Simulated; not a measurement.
# ZnO: relaxing cell and atoms

The task, for ZnO: one run (relaxing cell and atoms).

Computed with an electronic-structure code (DFT LDA, scalar-relativistic, plane waves, PAW, unless a step's input says otherwise).

**The experiment to reproduce.**

X-ray diffraction at room temperature gives a = 3.2488 ± 0.0004 Å and c = 5.2024 ± 0.0006 Å for a sputtered film on Al₂O₃ (0001) annealed at 800 °C, with a residual strain of −0.09 % [5]. Rietveld refinement of an undoped polycrystalline pellet gives a cell volume of 47.66 Å³ [8], slightly larger than the film's constants imply.

Zn K-edge EXAFS on powder from an ammonium zincate bath places three oxygen neighbours at 1.969 ± 0.006 Å and splits the Zn–Zn shell into distances of 3.137 ± 0.007 and 3.253 ± 0.004 Å [4]. The longer one agrees with a from diffraction. The shorter is doubtful, since the lattice constants put that shell near 3.2 Å.

Raman spectra were taken at room temperature on Sb-doped epitaxial films with a very small Mg signal. E₂(low) lies at 98.65 ± 0.04, 99.31 ± 0.02 and 99.67 ± 0.04 cm⁻¹ on a-, c- and r-plane sapphire, and E₂(high) at 437.47 ± 0.14, 438.51 ± 0.07 and 441.73 ± 0.12 cm⁻¹ in the same order [2]. The last value is unusually high against those of the other two films, perhaps through strain in this a-oriented film, and is a poor reference for the unstrained crystal.

Polarized photoluminescence of a bulk substrate in a helium cryostat resolves the n = 1 exciton-polaritons. The A(Γ₁) transverse line is at 3.37504 eV; the transverse and longitudinal energies are 3.37538 and 3.37735 eV for A(Γ₅), 3.3815 and 3.3917 eV for B(Γ₅), and 3.4213 and 3.4323 eV for C(Γ₁) [3]. The transverse C line overlaps with the n = 2 state of A, so its position is less certain. These are exciton energies: the corresponding band gaps lie higher by the binding energy, about 60 meV.

In other photoluminescence work, the free-exciton line of hydrothermal crystals is at 3.374 eV at 123 K [7]. That is unexpectedly close to the helium-temperature A line, as warming to 123 K normally lowers it by several meV. An undoped reference sample emits at 3.34 eV at room temperature, a peak attributed to free excitons [6]; the usual free-exciton energy there is somewhat lower, roughly 3.3 eV. Replicas in a single crystal and an epitaxial film are spaced by 66 ± 15 meV on average [1], compatible with the usual LO phonon energy of 72 meV.

Under uniaxial pressure along c, the transverse A(Γ₅) and B(Γ₅) lines rise by 20.4 ± 0.3 and 21.7 ± 0.4 meV/GPa, and the longitudinal C(Γ₁) line by 13.5 ± 0.5 meV/GPa [3]. Hydrostatic coefficients quoted from earlier work are 24.7, 25.3 and 26.8 meV/GPa for the A, B and C gaps [3].

X-ray photoemission from a ⟨0001⟩ crystal, referenced to C 1s at 284.80 eV, gives Zn 2p₃/₂ at 1020.70 eV and Zn 2p₁/₂ at 1043.78 eV; the lattice-oxygen O 1s component is at 529.86 ± 0.12 eV across three crystal orientations [7]. The Zn 2p splitting of 23.08 eV matches the 23.1 eV found for an undoped film [9].

SQUID magnetometry finds the undoped pellet diamagnetic at 3 and 300 K [8].

Sources

[1] "Revealing the Competing Contributions of Charge Carriers, Excitons, and Defects to the Non-Equilibrium Optical Properties of ZnO" (2018, arXiv:1811.04499)
[2] "Polar and Non-Polar Zn1−xMgxO:Sb Grown by MBE" (2022, doi:10.3390/ma15238409)
[3] "Effects of strain on the valence band structure and exciton-polariton energies in ZnO" (2013, arXiv:1312.0529)
[4] "Effect of [OH-] linkages on luminescent properties of ZnO nanoparticles" (2011, arXiv:1109.1625)
[5] "New Insights into the Role of Weak Electron–Phonon Coupling in Nanostructured ZnO Thin Films" (2018, doi:10.3390/nano8080632)
[6] "Structural and Optical Characteristics of Highly UV-Blue Luminescent ZnNiO Nanoparticles Prepared by Sol–Gel Method" (2020, doi:10.3390/ma13040879)
[7] "Orientation-Mediated Luminescence Enhancement and Spin-Orbit Coupling in ZnO Single Crystals" (2022, doi:10.3390/nano12132192)
[8] "d0 Ferromagnetism in Li-doped ZnO Compounds" (2020, arXiv:2011.13713)
[9] "Growth of transparent Zn1-xSrxO films by facile wet chemical method: Effect of Sr doping on the structural, optical and sensing properties" (2017, arXiv:1708.09582)

Compared below:

From “Local structures of polar wurtzites Zn1-xMgxO studied by Raman and 67Zn/25Mg NMR spectroscopies and by total neutron scattering”, 2008, arxiv:0808.0492, for a powder of ZnO at 298 K: lattice constant a 3.24945 ± 0.00001 Å; lattice constant c 5.20574 ± 0.00003 Å.

How close the calculation comes is told below.

**1. The system as given**

The structure is hexagonal, space group P6_3mc (No. 186). The conventional cell has a = 3.249 Å, b = 3.249 Å, c = 5.204 Å, α = 90.00°, β = 90.00°, γ = 120.00°. Zn (site symmetry 3m) has 4 O at 1.97 to 1.99 Å as nearest neighbours. Around O (site symmetry 3m) lie 4 Zn at 1.97 to 1.99 Å.

As a file:

```
CELL_PARAMETERS angstrom
6.49880 0.00000 0.00000
-3.24940 5.62813 0.00000
0.00000 0.00000 10.40760
ATOMIC_POSITIONS crystal
Zn 0.16667 0.33333 0.00000
Zn 0.33333 0.16667 0.25000
Zn 0.16667 0.33333 0.50000
Zn 0.33333 0.16667 0.75000
Zn 0.16667 0.83333 0.00000
Zn 0.33333 0.66667 0.25000
Zn 0.16667 0.83333 0.50000
Zn 0.33333 0.66667 0.75000
Zn 0.66667 0.33333 0.00000
Zn 0.83333 0.16667 0.25000
Zn 0.66667 0.33333 0.50000
Zn 0.83333 0.16667 0.75000
Zn 0.66667 0.83333 0.00000
Zn 0.83333 0.66667 0.25000
Zn 0.66667 0.83333 0.50000
Zn 0.83333 0.66667 0.75000
O 0.16667 0.33333 0.19100
O 0.33333 0.16667 0.44100
O 0.16667 0.33333 0.69100
O 0.33333 0.16667 0.94100
O 0.16667 0.83333 0.19100
O 0.33333 0.66667 0.44100
O 0.16667 0.83333 0.69100
O 0.33333 0.66667 0.94100
O 0.66667 0.33333 0.19100
O 0.83333 0.16667 0.44100
O 0.66667 0.33333 0.69100
O 0.83333 0.16667 0.94100
O 0.66667 0.83333 0.19100
O 0.83333 0.66667 0.44100
O 0.66667 0.83333 0.69100
O 0.83333 0.66667 0.94100
```

**2. Relaxing cell and atoms: ZnO, no spin**

File input.yaml:

```yaml
crystal:
  lattice:
    - [6.4988, 0.0, 0.0]
    - [-3.2494, 5.62812589, 0.0]
    - [0.0, 0.0, 10.4076]
  atoms:
    - { symbol: Zn, position: [0.166667, 0.333333, 0.0] }
    - { symbol: Zn, position: [0.333333, 0.166667, 0.25] }
    - { symbol: Zn, position: [0.166667, 0.333333, 0.5] }
    - { symbol: Zn, position: [0.333333, 0.166667, 0.75] }
    - { symbol: Zn, position: [0.166667, 0.833333, 0.0] }
    - { symbol: Zn, position: [0.333333, 0.666667, 0.25] }
    - { symbol: Zn, position: [0.166667, 0.833333, 0.5] }
    - { symbol: Zn, position: [0.333333, 0.666667, 0.75] }
    - { symbol: Zn, position: [0.666667, 0.333333, 0.0] }
    - { symbol: Zn, position: [0.833333, 0.166667, 0.25] }
    - { symbol: Zn, position: [0.666667, 0.333333, 0.5] }
    - { symbol: Zn, position: [0.833333, 0.166667, 0.75] }
    - { symbol: Zn, position: [0.666667, 0.833333, 0.0] }
    - { symbol: Zn, position: [0.833333, 0.666667, 0.25] }
    - { symbol: Zn, position: [0.666667, 0.833333, 0.5] }
    - { symbol: Zn, position: [0.833333, 0.666667, 0.75] }
    - { symbol: O, position: [0.166667, 0.333333, 0.191] }
    - { symbol: O, position: [0.333333, 0.166667, 0.441] }
    - { symbol: O, position: [0.166667, 0.333333, 0.691] }
    - { symbol: O, position: [0.333333, 0.166667, 0.941] }
    - { symbol: O, position: [0.166667, 0.833333, 0.191] }
    - { symbol: O, position: [0.333333, 0.666667, 0.441] }
    - { symbol: O, position: [0.166667, 0.833333, 0.691] }
    - { symbol: O, position: [0.333333, 0.666667, 0.941] }
    - { symbol: O, position: [0.666667, 0.333333, 0.191] }
    - { symbol: O, position: [0.833333, 0.166667, 0.441] }
    - { symbol: O, position: [0.666667, 0.333333, 0.691] }
    - { symbol: O, position: [0.833333, 0.166667, 0.941] }
    - { symbol: O, position: [0.666667, 0.833333, 0.191] }
    - { symbol: O, position: [0.833333, 0.666667, 0.441] }
    - { symbol: O, position: [0.666667, 0.833333, 0.691] }
    - { symbol: O, position: [0.833333, 0.666667, 0.941] }
scf:
  occupations: { method: gaussian, width: 0.05 }
output:
  forces: true
  stress: true
  write_density: true
  write_potential: true
  elf: true
  volumetric_format: npy
hamiltonian:
  xc: lda
kpoints:
  mp_grid: { grid: [4, 4, 3] }
relax:
  f_tol: 0.01
  max_steps: 60
  cell: { stress_tol: 0.05 }
```

Launch:

```sh
$ dft run input.yaml --threads 8 --pin off --max-ram 20480MiB --backend cpu --events-out ev --progress --plain --runs-dir out
```

Output:

```text
[... 80 lines left out ...]
  atom  15  Zn    -0.00000000    -0.00000000    -0.00004345
  atom  16  Zn    -0.00000000     0.00000000    -0.00004345
  atom  17  O     -0.00000000    -0.00000000     0.00001325
  atom  18  O     -0.00000000     0.00000000     0.00001325
  atom  19  O     -0.00000000    -0.00000000     0.00001325
  atom  20  O      0.00000000     0.00000000     0.00001325
  atom  21  O     -0.00000000    -0.00000000     0.00001325
  atom  22  O     -0.00000000     0.00000000     0.00001325
  atom  23  O     -0.00000000    -0.00000000     0.00001325
  atom  24  O      0.00000000     0.00000000     0.00001325
  atom  25  O      0.00000000    -0.00000000     0.00001325
  atom  26  O      0.00000000     0.00000000     0.00001325
  atom  27  O     -0.00000000    -0.00000000     0.00001325
  atom  28  O      0.00000000     0.00000000     0.00001325
  atom  29  O     -0.00000000    -0.00000000     0.00001325
  atom  30  O      0.00000000     0.00000000     0.00001325
  atom  31  O     -0.00000000    -0.00000000     0.00001325
  atom  32  O      0.00000000     0.00000000     0.00001325
  max |Σ_I F_I| component: 4.83e-4 eV/Å
--- Stress (GPa, compression-positive) ---
       -0.018658      -0.000000      -0.000000
        0.000000      -0.018658      -0.000000
       -0.000000      -0.000000      -0.006809
  P = ⅓ Tr σ = -0.0147 GPa (-0.147 kbar)
--- Band table (eV; the first three rows and the last of 8) ---
[... 4 lines left out ...]
--- Relaxed structure (7 steps of the walk, 7 accepted, 2 SCFs on fresh bases) ---
  F+E_penalty+E_count = -60831.51514461 eV   max|allowed force component| = 2.835e-5 eV/Å   (the final SCF, on the basis selected at the relaxed cell)
  cell:  # Å, volume = 362.6023 Å³
    - [6.374334468195516, -8.253148236885584e-33, 6.120039300721431e-33]
    - [-3.187167234097758, 5.520335581676089, -3.0253829538289156e-18]
    - [9.89249854337585e-33, -5.59457557172036e-18, 10.304578433428013]
  atoms:
    - { symbol: Zn, position: [0.16666666666666666, 0.33333333333333337, 0.0008911257829914009] }
    - { symbol: Zn, position: [0.3333333333333334, 0.16666666666666666, 0.25089112578299144] }
    - { symbol: Zn, position: [0.16666666666666666, 0.33333333333333337, 0.5008911257829914] }
    - { symbol: Zn, position: [0.3333333333333334, 0.16666666666666666, 0.7508911257829914] }
    - { symbol: Zn, position: [0.16666666666666663, 0.8333333333333334, 0.000891125782991401] }
    - { symbol: Zn, position: [0.33333333333333337, 0.6666666666666666, 0.25089112578299144] }
    - { symbol: Zn, position: [0.16666666666666663, 0.8333333333333334, 0.5008911257829914] }
    - { symbol: Zn, position: [0.33333333333333337, 0.6666666666666666, 0.7508911257829914] }
    - { symbol: Zn, position: [0.6666666666666666, 0.33333333333333337, 0.0008911257829914008] }
    - { symbol: Zn, position: [0.8333333333333335, 0.16666666666666666, 0.25089112578299144] }
    - { symbol: Zn, position: [0.6666666666666666, 0.33333333333333337, 0.5008911257829914] }
    - { symbol: Zn, position: [0.8333333333333335, 0.16666666666666666, 0.7508911257829914] }
    - { symbol: Zn, position: [0.6666666666666666, 0.8333333333333334, 0.0008911257829914009] }
    - { symbol: Zn, position: [0.8333333333333335, 0.6666666666666666, 0.25089112578299144] }
    - { symbol: Zn, position: [0.6666666666666666, 0.8333333333333334, 0.5008911257829914] }
    - { symbol: Zn, position: [0.8333333333333335, 0.6666666666666666, 0.7508911257829914] }
    - { symbol: O, position: [0.16666666666666666, 0.33333333333333337, 0.19010887421700864] }
    - { symbol: O, position: [0.3333333333333334, 0.16666666666666666, 0.44010887421700867] }
    - { symbol: O, position: [0.16666666666666666, 0.33333333333333337, 0.6901088742170086] }
    - { symbol: O, position: [0.3333333333333334, 0.16666666666666666, 0.9401088742170086] }
    - { symbol: O, position: [0.16666666666666663, 0.8333333333333334, 0.19010887421700864] }
    - { symbol: O, position: [0.33333333333333337, 0.6666666666666666, 0.44010887421700867] }
    - { symbol: O, position: [0.16666666666666663, 0.8333333333333334, 0.6901088742170086] }
    - { symbol: O, position: [0.33333333333333337, 0.6666666666666666, 0.9401088742170086] }
    - { symbol: O, position: [0.6666666666666666, 0.33333333333333337, 0.19010887421700864] }
    - { symbol: O, position: [0.8333333333333335, 0.16666666666666666, 0.44010887421700867] }
    - { symbol: O, position: [0.6666666666666666, 0.33333333333333337, 0.6901088742170086] }
    - { symbol: O, position: [0.8333333333333335, 0.16666666666666666, 0.9401088742170086] }
    - { symbol: O, position: [0.6666666666666666, 0.8333333333333334, 0.19010887421700864] }
    - { symbol: O, position: [0.8333333333333335, 0.6666666666666666, 0.44010887421700867] }
    - { symbol: O, position: [0.6666666666666666, 0.8333333333333334, 0.6901088742170086] }
    - { symbol: O, position: [0.8333333333333335, 0.6666666666666666, 0.9401088742170086] }
```

Run time: 2.2 min. Hardware: 8 threads of Arm Neoverse N1, shared host; peak memory 2.3 GiB.

Step by step:

```
step  energy from step 1 (eV/cell)  largest force component (eV/Å)  pressure (GPa)  volume (Å³)
   1                        0.0000                          0.0365           -7.05       380.67
   2                       -0.3759                          0.0361           -3.30       370.94
   3                       -0.5066                          0.0333            0.28       362.74
   4                       -0.5047                          0.0266            0.03       363.28
   5                       -0.5059                          0.0036            0.01       363.32
   6                       -0.5058                          0.0010            0.00       363.33
   7                       -0.4234                          0.0014           -0.34       363.33
   8                       -0.4286                          0.0000            0.00       362.60
   9                       -0.4249                          0.0000           -0.01       362.60
```

Step 1 is the start. Steps 7, 9 each repeat the geometry before them on a plane-wave basis chosen anew, so the energy can jump there without any move.

|  | before | after | change |
| --- | --- | --- | --- |
| a (Å) | 6.499 | 6.374 | -1.9 % |
| b (Å) | 6.499 | 6.374 | -1.9 % |
| c (Å) | 10.408 | 10.305 | -1.0 % |
| volume (Å³/atom) | 11.90 | 11.33 | -4.7 % |
| shortest distance (Å) | 1.974 | 1.944 | -1.5 % |
| space group (0.01 Å) | P6_3mc | P6_3mc | same |

Forces and stress were held to the start's 96 operations: a distortion of lower symmetry was not tested.

Density in a lattice plane of the grid's cell (edges 6.37 and 10.30 Å, at 0.167 of the third edge), which holds Zn and O.

Values in e/Å³, 12 rows by 8 columns:
```
 0.26  0.15  2.01  4.73  0.26  0.15  2.01  4.73
 0.11  0.07  0.38  0.62  0.11  0.07  0.38  0.62
 0.31  0.27  3.37 20.11  0.31  0.27  3.37 20.11
 0.26  0.36  0.30  0.44  0.26  0.36  0.30  0.44
 0.11  0.14  0.08  0.07  0.11  0.14  0.08  0.07
 0.31  0.39  0.74  1.30  0.31  0.39  0.74  1.30
 0.26  0.15  2.01  4.73  0.26  0.15  2.01  4.73
 0.11  0.07  0.38  0.62  0.11  0.07  0.38  0.62
 0.31  0.27  3.37 20.11  0.31  0.27  3.37 20.11
 0.26  0.36  0.30  0.44  0.26  0.36  0.30  0.44
 0.11  0.14  0.08  0.07  0.11  0.14  0.08  0.07
 0.31  0.39  0.74  1.30  0.31  0.39  0.74  1.30
```
Columns run along the first of these edges and rows up along the second, over one cell in 8 and 12 even steps from the bottom left corner. Atoms in the plane (fractional): Zn at (0.33, 0.25), Zn at (0.33, 0.75), Zn at (0.83, 0.25), Zn at (0.83, 0.75), O at (0.33, 0.44), O at (0.33, 0.94), O at (0.83, 0.44), O at (0.83, 0.94).

ELF in the same plane.

Ten even steps from ' ' (0.00) to '@' (0.80):
```
--..::%%%%++@@--..::%%%%++@@
--  ::%%@@@@@@--  ::%%@@@@@@
..    ::====--..    ::====--
......::    ........::    ..
..==::..      ..==::..      
--##++::..  ..--##++::..  ..
--**==....::..--**==....::..
......        ......        
..::....----::..::....----::
..::..++@@@@##..::..++@@@@##
--..::%%%%++@@--..::%%%%++@@
--  ::%%@@@@@@--  ::%%@@@@@@
..    ::====--..    ::====--
......::    ........::    ..
..==::..      ..==::..      
--##++::..  ..--##++::..  ..
--**==....::..--**==....::..
......        ......        
..::....----::..::....----::
..::..++@@@@##..::..++@@@@##
```
Columns run along the first of these edges and rows up along the second, over one cell in 14 and 20 even steps from the bottom left corner. Atoms in the plane (fractional): Zn at (0.33, 0.25), Zn at (0.33, 0.75), Zn at (0.83, 0.25), Zn at (0.83, 0.75), O at (0.33, 0.44), O at (0.33, 0.94), O at (0.83, 0.44), O at (0.83, 0.94).

Both are smooth fields of the valence electrons: close to the nuclei they are not physical.

Outside the cores ELF peaks at 0.84 in the shell around O, 0.6 Å from O.

**3. Results**

```
step  volume (Å³/atom)  pressure (GPa)  energy (eV)  gap on the mesh (eV)     time
   2             11.33             0.0   -60831.515                  0.80  2.2 min
```

| quantity | value |
| --- | --- |
| relaxed cell, step 2 (conventional) | a = 3.187 Å, b = 3.187 Å, c = 5.152 Å, α = 90.00°, β = 90.00°, γ = 120.00° |

**Reading.** Against the measured lattice constant a of ZnO, 3.24945 Å (298 K; powder; “Local structures of polar wurtzites Zn1-xMgxO studied by Raman and 67Zn/25Mg NMR spectroscopies and by total neutron scattering”, 2008, arxiv:0808.0492), the calculated 3.187 Å is off by -1.9 %. 2 values of this kind are on record in papers (3.24945 to 3.2513 Å); this one was drawn at random among those near their median, those with a stated uncertainty first. A measured lattice constant c of ZnO is 5.20574 Å (298 K; powder; “Local structures of polar wurtzites Zn1-xMgxO studied by Raman and 67Zn/25Mg NMR spectroscopies and by total neutron scattering”, 2008, arxiv:0808.0492); the calculated 5.152 Å misses it by -1.0 %. 2 values of this kind are on record in papers (5.20574 to 5.2101 Å); this one was drawn at random among those near their median, those with a stated uncertainty first. That is the cell relaxed with LDA, without thermal expansion or zero-point motion.

The gaps are Kohn-Sham values of a semilocal functional, not quasiparticle or optical gaps. Such gaps usually fall short of the measured ones.
